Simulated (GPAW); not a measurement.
# HfS2 (P-3m1) in GPAW: notebook

One crystal, HfS2, is run at these levels: PBE, PBE+D4, HSE03, mBEEF, PBEint; tasks: relaxation of cell and atoms, single point, electron localisation function.

Program: GPAW 26.7.0. These are calculated values, not measurements. Logs are shortened: lines on timing, memory, paths and dates and some standing lists are left out, and cuts for length are marked. The log counts tension as positive stress, the text compression.

**1. The structure**

Symmetry: P-3m1, No. 164, trigonal system. The conventional cell has a = 3.640 Å, b = 3.640 Å, c = 6.056 Å, α = 90.00°, β = 90.00°, γ = 120.00°. Hf (site symmetry -3m) has 6 S at 2.54 Å as nearest neighbours. S (site symmetry 3m) has 3 Hf at 2.54 Å as nearest neighbours.

The cell is a database's computed one.

**2. Relaxation of cell and atoms, PBE**

Input file run.py:

```python
from ase.filters import FrechetCellFilter
from ase.io import read, write
from ase.optimize import BFGS
from gpaw import GPAW, PW

atoms = read('HfS2.xyz')

calc = GPAW(mode=PW(600),
            xc='PBE',
            kpts={'size': (6, 6, 3), 'gamma': True},
            occupations={'name': 'fermi-dirac', 'width': 0.05},
            nbands=24,
            convergence={'density': 1e-06, 'energy': 1e-06, 'eigenstates': 1e-10},
            maxiter=150,
            txt='gpaw.txt')
atoms.calc = calc
opt = BFGS(FrechetCellFilter(atoms), trajectory='relax.traj', logfile='-')
done = opt.run(fmax=0.02, steps=60)
calc.write('gs.gpw')
write('result.traj', atoms)
print('Converged:', done)
print('Cell:', atoms.cell.cellpar().round(4))
print('Volume:', round(atoms.get_volume(), 4))
print(atoms.get_scaled_positions().round(5))
```

Input file HfS2.xyz:

```xyz
3
Lattice="3.6396641800 0.0000000000 0.0000000000 -1.8198320900 3.1520416411 0.0000000000 0.0000000000 0.0000000000 6.0555624700" Properties=species:S:1:pos:R:3 pbc="T T T"
Hf     0.0000000000      0.0000000000      0.0000000000
S     -0.0000000002      2.1013610942      1.4294031071
S      1.8198320902      1.0506805469      4.6261593629
```

Potentials or basis: GPAW PAW data sets (gpaw-data 1.2.1), pw.

On the command line:

```console
$ OMP_NUM_THREADS=1 python run.py
```

gpaw.txt:

```text
__  _  _
 | _ |_)|_||  |
 |__||  | ||/\| - 26.7.0

Input parameters:
  mode=PW(ecut=600.0),
  convergence={'density': 1e-06, 'energy': 1e-06, 'eigenstates': 1e-10},
  kpts=MonkhorstPack(size=(6, 6, 3), gamma=True),
  maxiter=150,
  nbands=24,
  occupations=Occupations(name='fermi-dirac', width=0.05),
  xc=XC(name='PBE')

Diagonalizing LCAO Hamiltonian
Converting LCAO to pw mode

            S

        S

       Hf

Atoms  # Å, Bohr magnetons
|   | symbol |         x |        y |        z |    initial magnetic moments |
|---|--------|-----------|----------|----------|-----------------------------|
| 0 |     Hf |  0.000000 | 0.000000 | 0.000000 | ( 0.0000,  0.0000,  0.0000) |
| 1 |      S | -0.000000 | 2.101361 | 1.429403 | ( 0.0000,  0.0000,  0.0000) |
| 2 |      S |  1.819832 | 1.050681 | 4.626159 | ( 0.0000,  0.0000,  0.0000) |

Unit cell  # Å
| periodic |         x |        y |        z |  lengths |     angles |
|----------|-----------|----------|----------|----------|------------|
|      yes |  3.639664 | 0.000000 | 0.000000 | 3.639664 |  90.000000 |
|      yes | -1.819832 | 3.152042 | 0.000000 | 3.639664 |  90.000000 |
|      yes |  0.000000 | 0.000000 | 6.055562 | 6.055562 | 120.000000 |

Number of symmetries: 12
Symmetry operations  # r_c * U_cc + t_c -> r_c
|    | kind |            matrix            |
|----|------|------------------------------|
|  0 |  σ   |  1, 1, 0,  0,-1, 0,  0, 0, 1 |
|  1 |  S6  |  1, 1, 0, -1, 0, 0,  0, 0,-1 |
|  2 |  E   |  1, 0, 0,  0, 1, 0,  0, 0, 1 |
|  3 |  C2  |  1, 0, 0, -1,-1, 0,  0, 0,-1 |
|  4 |  C2  |  0, 1, 0,  1, 0, 0,  0, 0,-1 |
|  5 |  C3  |  0, 1, 0, -1,-1, 0,  0, 0, 1 |
|  6 |  S6  |  0,-1, 0,  1, 1, 0,  0, 0,-1 |
|  7 |  σ   |  0,-1, 0, -1, 0, 0,  0, 0, 1 |
|  8 |  σ   | -1, 0, 0,  1, 1, 0,  0, 0, 1 |
[... 200 lines left out ...]
Stress tensor  # eV/Ang^3
|         x |         y |         z |
|-----------|-----------|-----------|
| -0.011513 |  0.000000 |  0.000000 |
|  0.000000 | -0.011513 | -0.000000 |
|  0.000000 | -0.000000 | -0.015660 |

Forces  # eV/Ang
|       x |        y |        z |
|---------|----------|----------|
| 0.00000 | -0.00000 |  0.00000 |  # Hf   0
| 0.00000 | -0.00000 |  0.23641 |  # S    1
| 0.00000 | -0.00000 | -0.23641 |  # S    2

Interpolating wave functions to new cell
[... 254 lines left out ...]
Atoms  # Å, Bohr magnetons
|   | symbol |         x |         y |         z |    initial magnetic moments |
|---|--------|-----------|-----------|-----------|-----------------------------|
| 0 |     Hf |  0.000000 | -0.000000 | -0.000000 | ( 0.0000,  0.0000,  0.0000) |
[... 1470 lines left out ...]
| 0.00000 |  0.00000 |  0.00000 |  # Hf   0
| 0.00000 | -0.00000 |  0.03417 |  # S    1
| 0.00000 |  0.00000 | -0.03417 |  # S    2

Interpolating wave functions to new cell
[... 254 lines left out ...]
Atoms  # Å, Bohr magnetons
|   | symbol |         x |        y |         z |    initial magnetic moments |
|---|--------|-----------|----------|-----------|-----------------------------|
| 0 |     Hf |  0.000000 | 0.000000 | -0.000000 | ( 0.0000,  0.0000,  0.0000) |
| 1 |      S | -0.000000 | 2.117351 |  1.431254 | ( 0.0000,  0.0000,  0.0000) |
| 2 |      S |  1.833680 | 1.058675 |  5.085725 | ( 0.0000,  0.0000,  0.0000) |

Unit cell  # Å
| periodic |         x |        y |        z |  lengths |     angles |
|----------|-----------|----------|----------|----------|------------|
|      yes |  3.667359 | 0.000000 | 0.000000 | 3.667359 |  90.000000 |
|      yes | -1.833680 | 3.176026 | 0.000000 | 3.667359 |  90.000000 |
|      yes | -0.000000 | 0.000000 | 6.516979 | 6.516979 | 120.000000 |

Number of symmetries: 12
Symmetry operations  # r_c * U_cc + t_c -> r_c
|    | kind |            matrix            |
|----|------|------------------------------|
|  0 |  σ   |  1, 1, 0,  0,-1, 0,  0, 0, 1 |
|  1 |  S6  |  1, 1, 0, -1, 0, 0,  0, 0,-1 |
|  2 |  E   |  1, 0, 0,  0, 1, 0,  0, 0, 1 |
|  3 |  C2  |  1, 0, 0, -1,-1, 0,  0, 0,-1 |
|  4 |  C2  |  0, 1, 0,  1, 0, 0,  0, 0,-1 |
|  5 |  C3  |  0, 1, 0, -1,-1, 0,  0, 0, 1 |
|  6 |  S6  |  0,-1, 0,  1, 1, 0,  0, 0,-1 |
|  7 |  σ   |  0,-1, 0, -1, 0, 0,  0, 0, 1 |
|  8 |  σ   | -1, 0, 0,  1, 1, 0,  0, 0, 1 |
[... 192 lines left out ...]
Gap: 1.348 eV
Transition (v -> c):
  (s=0, k=0, n=11, [0.00, 0.00, 0.00]) -> (s=0, k=16, n=12, [0.50, 0.50, 0.33])
Direct/indirect transitions are different
Direct gap: 2.072 eV
Transition at: (s=0, k=0, n=11, [0.00, 0.00, 0.00])

Stress tensor  # eV/Ang^3
|        x |        y |         z |
|----------|----------|-----------|
| 0.000397 | 0.000000 |  0.000000 |
| 0.000000 | 0.000397 |  0.000000 |
| 0.000000 | 0.000000 | -0.004524 |

Forces  # eV/Ang
|        x |        y |        z |
|----------|----------|----------|
| -0.00000 |  0.00000 |  0.00000 |  # Hf   0
|  0.00000 |  0.00000 |  0.10027 |  # S    1
|  0.00000 | -0.00000 | -0.10027 |  # S    2
[... 257 lines left out ...]
Atoms  # Å, Bohr magnetons
|   | symbol |         x |        y |         z |    initial magnetic moments |
|---|--------|-----------|----------|-----------|-----------------------------|
| 0 |     Hf |  0.000000 | 0.000000 | -0.000000 | ( 0.0000,  0.0000,  0.0000) |
| 1 |      S | -0.000000 | 2.109180 |  1.443273 | ( 0.0000,  0.0000,  0.0000) |
| 2 |      S |  1.826603 | 1.054590 |  5.207434 | ( 0.0000,  0.0000,  0.0000) |

Unit cell  # Å
| periodic |         x |        y |         z |  lengths |     angles |
|----------|-----------|----------|-----------|----------|------------|
|      yes |  3.653207 | 0.000000 | -0.000000 | 3.653207 |  90.000000 |
|      yes | -1.826603 | 3.163770 |  0.000000 | 3.653207 |  90.000000 |
|      yes | -0.000000 | 0.000000 |  6.650706 | 6.650706 | 120.000000 |

Number of symmetries: 12
Symmetry operations  # r_c * U_cc + t_c -> r_c
|    | kind |            matrix            |
|----|------|------------------------------|
|  0 |  σ   |  1, 1, 0,  0,-1, 0,  0, 0, 1 |
|  1 |  S6  |  1, 1, 0, -1, 0, 0,  0, 0,-1 |
|  2 |  E   |  1, 0, 0,  0, 1, 0,  0, 0, 1 |
|  3 |  C2  |  1, 0, 0, -1,-1, 0,  0, 0,-1 |
|  4 |  C2  |  0, 1, 0,  1, 0, 0,  0, 0,-1 |
|  5 |  C3  |  0, 1, 0, -1,-1, 0,  0, 0, 1 |
|  6 |  S6  |  0,-1, 0,  1, 1, 0,  0, 0,-1 |
|  7 |  σ   |  0,-1, 0, -1, 0, 0,  0, 0, 1 |
|  8 |  σ   | -1, 0, 0,  1, 1, 0,  0, 0, 1 |
[... 199 lines left out ...]
Stress tensor  # eV/Ang^3
|         x |         y |         z |
|-----------|-----------|-----------|
| -0.001630 |  0.000000 |  0.000000 |
|  0.000000 | -0.001630 |  0.000000 |
|  0.000000 |  0.000000 | -0.001790 |

Forces  # eV/Ang
|        x |       y |        z |
|----------|---------|----------|
| -0.00000 | 0.00000 |  0.00000 |  # Hf   0
|  0.00000 | 0.00000 |  0.04094 |  # S    1
| -0.00000 | 0.00000 | -0.04094 |  # S    2

Interpolating wave functions to new cell
[... 239 lines left out ...]
Forces  # eV/Ang
|        x |        y |        z |
|----------|----------|----------|
|  0.00000 |  0.00000 |  0.00000 |  # Hf   0
|  0.00000 | -0.00000 |  0.00580 |  # S    1
| -0.00000 |  0.00000 | -0.00580 |  # S    2

# Writing to gs.gpw (mode='')
```

It took 4.6 min on 1 thread of Arm Neoverse V1, shared host; peak memory 0.3 GiB.

Results:

```
Free energy                            : -20.4404 eV
Relaxed volume                         : 25.79 Å³/atom
Relaxed cell                           : a = 3.654 Å, b = 3.654 Å, c = 6.692 Å, α = 90.00°, β = 90.00°, γ = 120.00°
Space group after relaxing (to 0.05 Å) : P-3m1 (No. 164)
Energy gained by relaxing              : 8.6 meV/atom
Ionic steps                            : 13
Pressure after relaxing                : 0.1 GPa
Largest force after relaxing           : 0.006 eV/Å
Band gap on the k mesh                 : 1.28 eV, indirect (least direct gap 2.06 eV)
```

Forces on the atoms (eV/Å):
```
Hf   0.000  0.000  0.000
S    0.000  0.000  0.006
S    0.000  0.000 -0.006
```

The path:
| step | energy change (eV) | largest force (eV/Å) | pressure (GPa) | volume (Å³) |
| --- | --- | --- | --- | --- |
| 1 | 0.0000 | 0.2364 | 2.07 | 69.47 |
| 2 | -0.0047 | 0.1394 | 1.45 | 69.77 |
| 3 | -0.0090 | 0.0576 | 0.21 | 70.43 |
| 4 | -0.0092 | 0.0646 | 0.15 | 70.50 |
| 5 | -0.0127 | 0.1189 | -0.45 | 71.66 |
| 6 | -0.0160 | 0.1107 | -0.69 | 72.90 |
| 7 | -0.0196 | 0.0329 | -0.58 | 74.53 |
| 8 | -0.0209 | 0.0342 | -0.32 | 75.27 |
| 9 | -0.0217 | 0.0683 | -0.11 | 75.54 |
| 10 | -0.0230 | 0.1003 | 0.20 | 75.91 |
| 11 | -0.0244 | 0.0902 | 0.36 | 76.32 |
| 12 | -0.0254 | 0.0409 | 0.27 | 76.87 |
| 13 | -0.0258 | 0.0058 | 0.10 | 77.36 |

Final structure:
```
Hf S
1.0
     3.65363    0.00000    0.00000
    -1.82681    3.16413    0.00000
     0.00000    0.00000    6.69161
Hf S
1 2
Cartesian
  0.0000 0.0000 0.0000
  0.0000 2.1094 1.4461
  1.8268 1.0547 5.2455
```

Caveat: the real-space grid changes only in steps as the cell moves; spin-orbit coupling is left out, which moves the levels of the heavy elements; an odd mesh through Γ misses points on the zone boundary, where band edges often lie; this functional lacks dispersion, which binds the layers, so the pressure and a relaxed spacing across them are unreliable. PBE gaps usually lie below the measured ones, often by a third to a half.

**3. Relaxation of cell and atoms, PBE+D4**

Input file run.py:

```python
from ase.calculators.mixing import SumCalculator
from ase.filters import FrechetCellFilter
from ase.io import read, write
from ase.optimize import BFGS
from dftd4.ase import DFTD4
from gpaw import GPAW, PW

atoms = read('HfS2.cif')

calc = GPAW(mode=PW(600),
            xc='PBE',
            kpts={'size': (6, 6, 3), 'gamma': True},
            occupations={'name': 'fermi-dirac', 'width': 0.05},
            nbands=24,
            convergence={'density': 1e-05, 'energy': 1e-05},
            maxiter=150,
            txt='gpaw.txt')
atoms.calc = SumCalculator([calc, DFTD4(method='pbe')])
opt = BFGS(FrechetCellFilter(atoms), trajectory='relax.traj', logfile='-')
done = opt.run(fmax=0.01, steps=100)
calc.write('gs.gpw')
write('result.traj', atoms)
print('Converged:', done)
print('Cell:', atoms.cell.cellpar().round(4))
print('Volume:', round(atoms.get_volume(), 4))
print(atoms.get_scaled_positions().round(5))
```

Input file HfS2.cif:

```cif
data_HfS2
_cell_length_a 3.63966418
_cell_length_b 3.63966418
_cell_length_c 6.05556247
_cell_angle_alpha 90.00000000
_cell_angle_beta 90.00000000
_cell_angle_gamma 120.00000000
_space_group_name_H-M_alt 'P1'
_space_group_name_Hall 'P 1'
_space_group_IT_number 1
loop_
_space_group_symop_operation_xyz
'x,y,z'
loop_
_atom_site_label
_atom_site_type_symbol
_atom_site_symmetry_multiplicity
_atom_site_Wyckoff_symbol
_atom_site_fract_x
_atom_site_fract_y
_atom_site_fract_z
_atom_site_occupancy
Hf1 Hf 1 a 0.0000000000 0.0000000000 0.0000000000 1
S1 S 1 a 0.3333333333 0.6666666667 0.2360479500 1
S2 S 1 a 0.6666666667 0.3333333333 0.7639520500 1
```

Potentials or basis: GPAW PAW data sets (gpaw-data 1.2.1), pw.

On the command line:

```console
$ OMP_NUM_THREADS=1 python run.py
```

Run time: 6.6 min. Hardware: 1 thread of Arm Neoverse V1, shared host; peak memory 0.25 GiB.

It converged, with:

* Free energy: -21.2092 eV
* Relaxed volume: 22.16 Å³/atom
* Relaxed cell: a = 3.622 Å, b = 3.622 Å, c = 5.852 Å, α = 90.00°, β = 90.00°, γ = 120.00°
* Space group after relaxing (to 0.05 Å): P-3m1 (No. 164)
* Energy gained by relaxing: 4.3 meV/atom
* Ionic steps: 13
* Pressure after relaxing: 0.0 GPa
* Band gap on the k mesh: 1.03 eV, indirect (least direct gap 1.85 eV)
* Dispersion energy per atom: -0.273 eV

The path:
| step | energy change (eV) | largest force (eV/Å) | pressure (GPa) | volume (Å³) |
| --- | --- | --- | --- | --- |
| 1 | 0.0000 | 0.2373 | 0.17 | 69.47 |
| 2 | -0.0015 | 0.1892 | -0.06 | 69.50 |
| 3 | -0.0045 | 0.0179 | -0.78 | 69.47 |
| 4 | -0.0051 | 0.0015 | -0.80 | 69.35 |
| 5 | -0.0074 | 0.0426 | -0.47 | 68.49 |
| 6 | -0.0079 | 0.0146 | -0.14 | 68.13 |
| 7 | -0.0083 | 0.0242 | 0.15 | 67.87 |
| 8 | -0.0088 | 0.0550 | 0.35 | 67.65 |
| 9 | -0.0100 | 0.0985 | 0.64 | 67.14 |
| 10 | -0.0114 | 0.1086 | 0.71 | 66.58 |
| 11 | -0.0125 | 0.0660 | 0.43 | 66.31 |
| 12 | -0.0130 | 0.0170 | 0.09 | 66.42 |
| 13 | -0.0130 | 0.0013 | 0.00 | 66.48 |

Final structure:
```
CELL_PARAMETERS angstrom
3.62204 0.00000 0.00000
-1.81102 3.13678 0.00000
0.00000 0.00000 5.85166
ATOMIC_POSITIONS crystal
Hf 0.00000 0.00000 0.00000
S 0.33333 0.66667 0.24817
S 0.66667 0.33333 0.75183
```

Levels at points of the mesh, in eV from the valence-band top:
```
           k point  band 9  band 10  band 11  band 12  band 13  band 14  band 15  band 16
(0.00, 0.00, 0.00)   -2.80    -0.12    -0.12     0.00     1.91     1.91     2.50     5.27
(0.50, 0.00, 0.00)   -2.59    -2.50    -2.06    -1.39     1.12     3.98     4.05     6.17
(0.50, 0.50, 0.00)   -2.59    -2.50    -2.06    -1.39     1.12     3.98     4.05     6.17
```

Caveat: the real-space grid changes only in steps as the cell moves; spin-orbit coupling is left out, which moves the levels of the heavy elements; an odd mesh through Γ misses points on the zone boundary, where band edges often lie.

**4. Single point, HSE03**

Input file run.py:

```python
from ase.dft.bandgap import bandgap
from ase.io import write
from ase.spacegroup import crystal
from gpaw import GPAW, PW

# Hf 1a
# S 2d
atoms = crystal(['Hf', 'S'],
                basis=[[0.0, 0.0, 0.0],
                       [0.3333333333, 0.6666666667, 0.23604795]],
                spacegroup=164, setting=1,  # P-3m1
                cellpar=[3.63966418, 3.63966418, 6.05556247, 90.0, 90.0, 120.0],
                primitive_cell=True)

calc = GPAW(mode=PW(450),
            xc='HSE03',
            kpts={'size': (4, 4, 2), 'gamma': True},
            occupations={'name': 'fermi-dirac', 'width': 0.05},
            nbands=19,
            convergence={'density': 1e-05, 'energy': 1e-05},
            maxiter=60,
            txt='gpaw.txt')
atoms.calc = calc
energy = atoms.get_potential_energy()
forces = atoms.get_forces()
calc.write('gs.gpw')
write('result.traj', atoms)
print(f'Energy: {energy:.6f} eV')
print('Forces (eV/A):')
print(forces.round(4))
print('Fermi level:', round(calc.get_fermi_level(), 4), 'eV')
print(f'Gap: {bandgap(calc)[0]:.4f} eV, direct: {bandgap(calc, direct=True)[0]:.4f} eV')
```

On the command line:

```console
$ OMP_NUM_THREADS=1 python run.py
```

It took 27 min on 1 thread of AMD EPYC 7B13 (Zen 3), shared host; peak memory 0.26 GiB.

The run converged. Its results:

* Free energy: -78.8644 eV
* Band gap on the k mesh: 2.07 eV, indirect (least direct gap 2.98 eV)

Levels at points of the mesh, in eV from the valence-band top:
```
           k point  band 10  band 11  band 12  band 13  band 14  band 15
(0.00, 0.00, 0.00)    -0.01     0.00     0.00     2.98     2.98     3.75
(0.00, 0.00, 0.50)    -1.67    -0.09    -0.09     2.95     2.95     4.02
(0.50, 0.50, 0.00)    -2.53    -1.88    -1.35     2.21     5.18     5.19
(0.50, 0.50, 0.50)    -2.44    -1.17    -0.97     2.07     5.16     5.24
```

Caveat: the k mesh is coarse (spacing up to 0.52 Å⁻¹), so the values aren't converged, least of all with exact exchange; exact exchange converges slowly with the k mesh, and this mesh is small; the PAW data sets were made with another functional, which shifts forces and pressure a little; spin-orbit coupling is left out, which moves the levels of the heavy elements.

**5. Electron localisation function, mBEEF**

Input file run.py:

```python
from ase.dft.bandgap import bandgap
from ase.io import read, write
from ase.units import Bohr, GPa
from gpaw import GPAW, PW
from gpaw.elf import elf_from_dft_calculation

atoms = read('HfS2.cif')

calc = GPAW(mode=PW(600),
            xc='mBEEF',
            kpts={'size': (8, 8, 5), 'gamma': True},
            occupations={'name': 'fermi-dirac', 'width': 0.05},
            nbands=24,
            convergence={'density': 1e-05, 'energy': 1e-05},
            eigensolver={'name': 'davidson', 'niter': 4},
            maxiter=150,
            txt='gpaw.txt')
atoms.calc = calc
energy = atoms.get_potential_energy()
forces = atoms.get_forces()
stress = atoms.get_stress()
calc.write('gs.gpw')
write('result.traj', atoms)
print(f'Energy: {energy:.6f} eV')
print('Forces (eV/A):')
print(forces.round(4))
print('Stress (GPa):', (stress / GPa).round(3))
print('Fermi level:', round(calc.get_fermi_level(), 4), 'eV')
print(f'Gap: {bandgap(calc)[0]:.4f} eV, direct: {bandgap(calc, direct=True)[0]:.4f} eV')

# fields on the real-space grid
write('density.cube', atoms, data=calc.get_pseudo_density() * Bohr**3)
write('potential.cube', atoms, data=calc.get_electrostatic_potential())
write('elf.cube', atoms, data=elf_from_dft_calculation(calc).data)
```

HfS2.cif is that of step 3.

On the command line:

```console
$ OMP_NUM_THREADS=1 python run.py
```

It took 99 s on 1 thread of AMD EPYC 9R45 (Zen 5), shared host; peak memory 0.34 GiB.

The run converged. Its results:

```
Free energy            : -322.9203 eV
Pressure               : 0.1 GPa
Largest force          : 0.196 eV/Å
Band gap on the k mesh : 1.65 eV, indirect (least direct gap 2.37 eV)
```

Forces in eV/Å, atoms in the order of the input:
```
Hf   0.000  0.000  0.000
S    0.000  0.000 -0.196
S    0.000  0.000  0.196
```

Stress tensor (GPa, compression positive):
```
0.06 0.00 0.00
0.00 0.06 0.00
0.00 0.00 0.31
```

Levels at points of the mesh, in eV from the valence-band top:
```csv
k point,band 9,band 10,band 11,band 12,band 13,band 14,band 15,band 16
"(0.00, 0.00, 0.00)",-2.87,-0.08,-0.08,-0.05,2.39,2.40,3.17,5.90
"(0.50, 0.50, 0.00)",-2.55,-2.36,-1.72,-1.29,1.76,4.39,4.46,6.72
```

Caveat: the PAW data sets were made with another functional, which shifts forces and pressure a little; spin-orbit coupling is left out, which moves the levels of the heavy elements; an odd mesh through Γ misses points on the zone boundary, where band edges often lie.

(Continued in part 2 of 2.)
